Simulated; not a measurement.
The system is Mo2N.

```
Mo N
1.0
     1.44078    0.83184    5.00210
    -1.44078    0.83184    5.00210
     0.00000   -1.66367    5.00210
Mo N
2 1
Direct
  0.75711 0.75711 0.75711
  0.24289 0.24289 0.24289
  0.00000 0.00000 0.00000
```

The cell comes from a database or a generator and needn't be the stable form of this composition.

* Program: an electronic-structure code
* Task: relaxation of cell and atoms
* Functional: PBEsol
* Potentials or basis: built-in PAW
* Cutoff: 420 eV (not typed: the program's choice for these potentials)
* k mesh: 8 × 8 × 8
* Occupations: fermi-dirac, width 0.05 eV
* Spin: no spin polarisation

At the start: volume 11.99 Å³/atom.

**Question.** Where does the relaxation end?

**Answer.** It ends after 7 steps and the volume is 11.74 Å³/atom (-2.1 %); space group R-3m (No. 166, to 0.05 Å).

Step by step:
```csv
step,energy change (eV),largest force (eV/Å),volume (Å³)
1,0.0000,0.2561,35.97
2,-0.0215,0.0500,35.30
3,-0.0218,0.0022,35.23
4,-0.0218,0.0002,35.23
5,-0.0208,0.0002,35.23
6,-0.0208,0.0000,35.23
7,-0.0208,0.0000,35.23
```

Final structure:
```
Mo N
1.0
     1.43596    0.82905    4.93211
    -1.43596    0.82905    4.93211
     0.00000   -1.65810    4.93211
Mo N
2 1
Direct
  0.75678 0.75678 0.75678
  0.24322 0.24322 0.24322
  0.00000 0.00000 0.00000
```

Caveat: the plane-wave basis is chosen anew once the cell has moved, so the energies of steps on either side of that aren't comparable; the PAW data sets come from PBE, with cores solved anew for the run's functional, which leaves a small shift of forces and pressure.

Time and hardware: a run of the PBEsol cell relaxation behind this (3 atoms in its input) took 10 s of wall time on 2 threads of Arm Neoverse V2, with a peak memory of 0.34 GiB. Launch command: `dft run input.yaml --threads 2 --pin off --max-ram 5632MiB --backend cpu --events-out ev --progress --plain --runs-dir out`. The host was shared, and the program was a development build.
